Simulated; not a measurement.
## ZrO2 under changes of volume

One of the cells (10.990 Å³/atom); the others are scaled copies at fixed shape and fractional positions:

```
CELL_PARAMETERS angstrom
0.00000 2.54507 2.54507
2.54507 0.00000 2.54507
2.54507 2.54507 0.00000
ATOMIC_POSITIONS crystal
Zr 0.00000 0.00000 0.00000
O 0.75000 0.75000 0.75000
O 0.25000 0.25000 0.25000
```

Measurements of this composition are mostly on another form, of space group No. 14.

| Property | Result |
| --- | --- |
| Program | unnamed code |
| Functional | PBEsol |
| Potentials or basis | all-electron LAPW, scalar-relativistic |
| Cutoff | 290 eV (chosen from the basis error) |
| Basis error allowed | 0.002 eV/atom |
| k mesh | 9 × 9 × 9 |
| Occupations | fermi-dirac, width 0.05 eV |
| Spin | no spin polarisation |

```tsv
volume (Å³/atom)	energy over the lowest point (meV/atom)	pressure (GPa)	gap on the mesh (eV)
10.331	18.97	13.0	3.50
10.551	5.44	6.8	3.45
10.770	0.00	1.2	3.39
10.990	1.82	-3.8	3.34
11.210	10.19	-8.3	3.28
11.430	?	?	?
11.650	43.97	-16.0	3.18
```

Question: What does the run at 11.430 Å³/atom give?

Answer: Energy over the lowest point 24.43 meV/atom; pressure -12.4 GPa; gap on the mesh 3.23 eV.

Worked out: A Birch-Murnaghan fit of order 3 (a polynomial in V^(-2/3)) to the other rows has its minimum at 10.82 Å³/atom with B0 = V·E''(V) = 254 GPa and B' = 4.3. It gives 24.43 meV/atom at 11.430 Å³/atom, against the run's 24.43, and -dE/dV = -12.4 GPa, against -12.4. A straight line through the other rows of the gap, of slope -2.69 eV per unit of ln V, gives 3.23 eV, against the run's 3.23.

Energies are extrapolated to zero smearing.

Caveats: an odd mesh through Γ misses points on the zone boundary, where band edges often lie. Spin-orbit coupling on Zr is left out.

The runs don't all hold the same shells in valence.

Time and hardware: 7 timed runs behind this (PBEsol single point; inputs of 3 atoms) took 6.1 to 6.8 s of wall time each (median 6.3 s), on 2 threads of Arm Neoverse V1. Launch command: `dft run input.yaml --threads 2 --pin off --max-ram 6144MiB --backend cpu --events-out ev --progress --plain --runs-dir out`. The hosts were shared, so the times are rough. The program was a development build.
